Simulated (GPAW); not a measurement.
# CrN (F-43m) in GPAW: equation of state with LDA

Aim: the equation of state of CrN with LDA.

Everything below comes from runs of GPAW 26.7.0. Logs are shortened: lines on timing, memory, paths and dates and some standing lists are left out, and cuts for length are marked. The log counts tension as positive stress, the text compression.

## 1. The crystal as given

It takes space group F-43m (No. 216, cubic). Conventional cell: a = 4.400 Å, b = 4.400 Å, c = 4.400 Å, α = 90.00°, β = 90.00°, γ = 90.00°. Cr (site symmetry -43m) has 4 N at 1.91 Å as nearest neighbours. Around N (site symmetry -43m) lie 4 Cr at 1.91 Å.

The cell comes from a database or a generator and needn't be the stable form of this composition.

## 2. Equation of state, LDA, collinear spin, ferromagnetic start

File run.py:

```python
from ase import Atoms
from ase.eos import EquationOfState
from ase.io import Trajectory
from ase.units import GPa
from gpaw import GPAW, PW

atoms = Atoms(['Cr', 'N'],
              cell=[[0.0, 2.19985822, 2.19985822],
                    [2.19985822, 0.0, 2.19985822],
                    [2.19985822, 2.19985822, 0.0]],
              scaled_positions=[[0.75, 0.75, 0.75],
                                [0.0, 0.0, 0.0]],
              pbc=True)
atoms.set_initial_magnetic_moments([3.0, 0.0])

traj = Trajectory('eos.traj', 'w')
volumes, energies = [], []
for x in [0.94, 0.96, 0.98, 1.0, 1.02, 1.04, 1.06]:
    a = atoms.copy()
    a.set_cell(atoms.cell * x**(1 / 3), scale_atoms=True)
    calc = GPAW(mode=PW(800),
                xc='LDA',
                kpts={'size': (10, 10, 10), 'gamma': True},
                occupations={'name': 'fermi-dirac', 'width': 0.05},
                nbands=15,
                convergence={'density': 1e-05, 'energy': 1e-05},
                maxiter=150,
                txt=f'eos-{x:.2f}.txt')
    a.calc = calc
    energies.append(a.get_potential_energy(force_consistent=True))
    volumes.append(a.get_volume())
    p = -a.get_stress()[:3].mean() / GPa
    calc.write(f'eos-{x:.2f}.gpw')
    traj.write(a)
    print(f'{x:.2f} {volumes[-1]:10.4f} A^3 {energies[-1]:14.6f} eV {p:9.3f} GPa', flush=True)

v0, e0, B = EquationOfState(volumes, energies, eos='birchmurnaghan').fit()
print(f'V0 = {v0:.4f} A^3, E0 = {e0:.6f} eV, B0 = {B / GPa:.2f} GPa')
```

Potentials or basis: the program's PAW data sets (release 1.2.1) made for this functional, pw.

Launch:

```console
OMP_NUM_THREADS=1 python run.py
```

Output:

```text
__  _  _
 | _ |_)|_||  |
 |__||  | ||/\| - 26.7.0

Input parameters:
  mode=PW(ecut=800.0),
  convergence={'density': 1e-05, 'energy': 1e-05},
  kpts=MonkhorstPack(size=(10, 10, 10), gamma=True),
  maxiter=150,
  nbands=15,
  occupations=Occupations(name='fermi-dirac', width=0.05),
  xc=XC(name='LDA')

Diagonalizing LCAO Hamiltonian
Converting LCAO to pw mode

                 Cr

       N

Atoms  # Å, Bohr magnetons
|   | symbol |        x |        y |        z |    initial magnetic moments |
|---|--------|----------|----------|----------|-----------------------------|
| 0 |     Cr | 3.255190 | 3.255190 | 3.255190 | ( 0.0000,  0.0000,  3.0000) |
| 1 |      N | 0.000000 | 0.000000 | 0.000000 | ( 0.0000,  0.0000,  0.0000) |

Unit cell  # Å
| periodic |        x |        y |        z |  lengths |    angles |
|----------|----------|----------|----------|----------|-----------|
|      yes | 0.000000 | 2.170127 | 2.170127 | 3.069023 | 60.000000 |
|      yes | 2.170127 | 0.000000 | 2.170127 | 3.069023 | 60.000000 |
|      yes | 2.170127 | 2.170127 | 0.000000 | 3.069023 | 60.000000 |

Number of symmetries: 24
Symmetry operations  # r_c * U_cc + t_c -> r_c
|    | kind |            matrix            |
|----|------|------------------------------|
|  0 |  E   |  1, 0, 0,  0, 1, 0,  0, 0, 1 |
|  1 |  σ   |  1, 0, 0,  0, 0, 1,  0, 1, 0 |
|  2 |  σ   |  1, 0,-1,  0, 1,-1,  0, 0,-1 |
|  3 |  C3  |  1, 0,-1,  0, 0,-1,  0, 1,-1 |
|  4 |  C3  |  1,-1, 0,  0,-1, 1,  0,-1, 0 |
|  5 |  σ   |  1,-1, 0,  0,-1, 0,  0,-1, 1 |
|  6 |  σ   |  0, 1, 0,  1, 0, 0,  0, 0, 1 |
|  7 |  C3  |  0, 1, 0,  0, 0, 1,  1, 0, 0 |
|  8 |  C2  |  0, 1,-1,  1, 0,-1,  0, 0,-1 |
|  9 |  S4  |  0, 1,-1,  0, 0,-1,  1, 0,-1 |
| 10 |  C3  |  0, 0, 1,  1, 0, 0,  0, 1, 0 |
| 11 |  σ   |  0, 0, 1,  0, 1, 0,  1, 0, 0 |
| 12 |  S4  |  0, 0,-1,  1, 0,-1,  0, 1,-1 |
| 13 |  C3  |  0, 0,-1,  0, 1,-1,  1, 0,-1 |
| 14 |  S4  |  0,-1, 1,  1,-1, 0,  0,-1, 0 |
| 15 |  C2  |  0,-1, 1,  0,-1, 0,  1,-1, 0 |
| 16 |  C3  |  0,-1, 0,  1,-1, 0,  0,-1, 1 |
| 17 |  S4  |  0,-1, 0,  0,-1, 1,  1,-1, 0 |
| 18 |  S4  | -1, 1, 0, -1, 0, 1, -1, 0, 0 |
| 19 |  C3  | -1, 1, 0, -1, 0, 0, -1, 0, 1 |
| 20 |  C3  | -1, 0, 1, -1, 1, 0, -1, 0, 0 |
| 21 |  S4  | -1, 0, 1, -1, 0, 0, -1, 1, 0 |
| 22 |  σ   | -1, 0, 0, -1, 1, 0, -1, 0, 1 |
| 23 |  C2  | -1, 0, 0, -1, 0, 1, -1, 1, 0 |

BZ-sampling:
  Number of BZ points: 1000
  Number of IBZ points: 47

  Monkhorst-Pack size: [10, 10, 10]
  Monkhorst-Pack shift: [0.05, 0.05, 0.05]

K-points  # in reciprocal-cell coordinates
|     |                                coordinates |     weight |
|-----|--------------------------------------------|------------|
|   0 | (  0.00000000,   0.00000000,   0.00000000) | 0.00100000 |
|   1 | (  0.10000000,   0.10000000,   0.00000000) | 0.00600000 |
|   2 | (  0.10000000,   0.10000000,   0.10000000) | 0.00800000 |
|   3 | (  0.20000000,   0.10000000,   0.10000000) | 0.01200000 |
|   4 | (  0.20000000,   0.20000000,   0.00000000) | 0.00600000 |
|   5 | (  0.20000000,   0.20000000,   0.10000000) | 0.02400000 |
|   6 | (  0.20000000,   0.20000000,   0.20000000) | 0.00800000 |
|   7 | (  0.30000000,   0.20000000,   0.10000000) | 0.02400000 |
|   8 | (  0.30000000,   0.20000000,   0.20000000) | 0.02400000 |
|   9 | (  0.30000000,   0.30000000,   0.00000000) | 0.00600000 |
| ... |                                            |            |
|  46 | (  0.50000000,   0.50000000,   0.50000000) | 0.00400000 |

Plane wave coefficients: 1073
Cutoff: 800.0 eV

Spin-components: 2 (collinear spins)
Bands:           15
Projectors:      11
Spin-degeneracy: 1
Datatype:        complex128

Parallelization:
  kpt:    1
  domain: 1
  band:   1

Density:
  Valence electrons: 11.0
  Components: 2
  Grid points: [21 21 21]
  Charge: 0.0  # |e|

Potential:
  Grid points: [21 21 21]

species:
  Cr:
    name:    Chromium
    Z:       24.0
    valence: 6
    core:    18
    charge:  0.0  # [|e|]
    compensation charges:
      type: gauss
      rc: 0.35  # [Å]
      lmax: 2
    cutoffs:
      filter: 2.14  # [Å]
      core: 3.04  # [Å]
    projectors
    | kind |    occ | energy [eV] | rcut [Å] |
    |------|--------|-------------|----------|
    |   4s |  1.000 |      -4.191 |    1.164 |
    |   4p |  0.000 |      -1.079 |    1.217 |
    |   3d |  5.000 |      -3.128 |    1.111 |
    |    s |        |      23.021 |    1.164 |
    |    p |        |      26.132 |    1.217 |
    |    d |        |      24.083 |    1.111 |

    Using partial waves for Cr as LCAO basis

  N:
    name:    Nitrogen
    Z:       7.0
    valence: 5
    core:    2
    charge:  0.0  # [|e|]
    compensation charges:
      type: gauss
      rc: 0.18  # [Å]
      lmax: 2
    cutoffs:
      filter: 1.11  # [Å]
      core: 0.96  # [Å]
    projectors
    | kind |    occ | energy [eV] | rcut [Å] |
    |------|--------|-------------|----------|
    |   2s |  2.000 |     -18.420 |    0.603 |
    |   2p |  3.000 |      -7.237 |    0.529 |
    |    s |        |       8.791 |    0.603 |
    |    p |        |      19.974 |    0.529 |
    |    d |        |       0.000 |    0.577 |

    Using partial waves for N as LCAO basis

Reference energy: -29997.557805  # eV

eigensolver:
  PPCG
  Converge bands: occupied
  niter=2

density mixing:
  MSR1-Mixer
  Pratt-step length: 0.05
  Maximum mixing coefficient: 0.75
  Old densities: 10
  SVD Regularization: 0.005
  Good broyden scale: 1.0
  Trust region scale: 1.0
  Backstep threshold: 4.0
  History deletion threshold: 6.0
  Fourier metric: weight=20.0, sigma=0.015

occupation numbers:
  Fermi-Dirac:
    width: 0.0500  # eV

poisson solver:
  ecut: 6400.0  # eV

xc functional:
  name: None

convergence criteria:
- Maximum integral of absolute [dens]ity change: 1e-05 electrons / valence electron
- Maximum [total energy] change in last 3 cyles: 1e-05 eV / valence electron
- Maximum integral of absolute [eigenst]ate change: 4e-08 eV^2 / valence electron
maximum number of iterations: 150

SCF iterations
|iter     | |      energy | eigst |  dens |  magmom |
|---------|-|-------------|-------|-------|---------|
|iter:   1| |  -21.833637 | +0.38 |       |  +2.9892|
|iter:   2| |  -21.428853 | -1.49 | -0.59 |  +2.9441|
|iter:   3| |  -20.716715 | -0.68 | -0.64 |  +2.5871|
|iter:   4| |  -20.721313 | -2.04 | -0.97 |  +2.3280|
|iter:   5| |  -20.740256 | -2.41 | -1.15 |  +2.0518|
|iter:   6| |  -20.757976 | -3.05 | -1.42 |  +1.7127|
|iter:   7| |  -20.760721 | -3.89 | -1.99 |  +1.5414|
|iter:   8| |  -20.761394 | -3.88 | -2.21 |  +1.4519|
|iter:   9| |  -20.761489 | -4.41 | -2.47 |  +1.4287|
|iter:  10| |  -20.761501c| -6.12 | -3.16 |  +1.4366|
|iter:  11| |  -20.761506c| -7.14 | -3.88 |  +1.4398|
|iter:  12| |  -20.761505c| -7.79c| -4.57 |  +1.4393|
|iter:  13| |  -20.761504c| -8.51c| -5.12c|  +1.4391|

Converged in 13 steps
Energy contributions relative to reference atoms: (reference = -29997.557805)

Energy contributions:
  Kinetic:          -2.400238
  Coulomb:          -4.279467
  Zero:              0.293375
  External:          0.000000
  Xc:              -14.367131
  Entropy:          -0.016088
  Spinorbit:         0.000000
  ----------------------------
  Free energy:     -20.769548
  Extrapolated:    -20.761504

dipole moment: (-7.104047, -7.104047, -7.104047)  # |e|*Ang

Total magnetic moment: (0.000000, 0.000000, 1.439145)

Local magnetic moments
|        x |        y |         z |
|----------|----------|-----------|
| 0.000000 | 0.000000 |  1.435755 |  # Cr   0
| 0.000000 | 0.000000 | -0.047995 |  # N    1

Fermi level: 9.089
Eigenvalues  # (at kpt = [0.000, 0.000, 0.000])
| band index |      eig [eV] | occ [0-1] |      eig [eV] | occ [0-1] |
|------------|---------------|-----------|---------------|-----------|
|          0 |        -7.478 |     1.000 |        -7.451 |     1.000 |
|          1 |         3.251 |     1.000 |         3.628 |     1.000 |
|          2 |         3.251 |     1.000 |         3.628 |     1.000 |
|          3 |         3.251 |     1.000 |         3.628 |     1.000 |
|          4 |         7.971 |     1.000 |         9.515 |     0.000 |
|          5 |         7.971 |     1.000 |         9.515 |     0.000 |
|          6 |        12.094 |     0.000 |        12.225 |     0.000 |
|          7 |        13.427 |     0.000 |        14.093 |     0.000 |
|          8 |        13.427 |     0.000 |        14.093 |     0.000 |
|          9 |        13.427 |     0.000 |        14.093 |     0.000 |
|         10 |        14.439 |     0.000 |        14.914 |     0.000 |
|         11 |        17.231 |     0.000 |        18.389 |     0.000 |
|         12 |        17.231 |     0.000 |        18.389 |     0.000 |
|        ... |               |           |               |           |
|         14 |        24.750 |     0.000 |        25.174 |     0.000 |

No gap
No difference between direct/indirect transitions

Stress tensor  # eV/Ang^3
|         x |         y |        z |
|-----------|-----------|----------|
|  0.060587 | -0.000000 | 0.000000 |
| -0.000000 |  0.060587 | 0.000000 |
|  0.000000 |  0.000000 | 0.060587 |

# Writing to eos-0.96.gpw (mode='')
```

Run time: 8.2 min. Hardware: 1 thread of Arm Neoverse N1, shared host; peak memory 0.31 GiB.

What came out:

```
Equilibrium volume : 9.74 Å³/atom (rough: see the caveat)
Bulk modulus       : 191 GPa (rough)
```

Energy against volume, from the lowest point:
```
volume (Å³/atom)  energy (meV/atom)
          10.007               0.00
          10.220               9.38
          10.433              23.38
          10.646              42.06
          10.859              64.95
          11.072              91.67
          11.285             122.17
```

Caveat: the fit is doubtful: noisy points or a state that changes with volume; the minimum lies near or beyond the end of the volumes run.
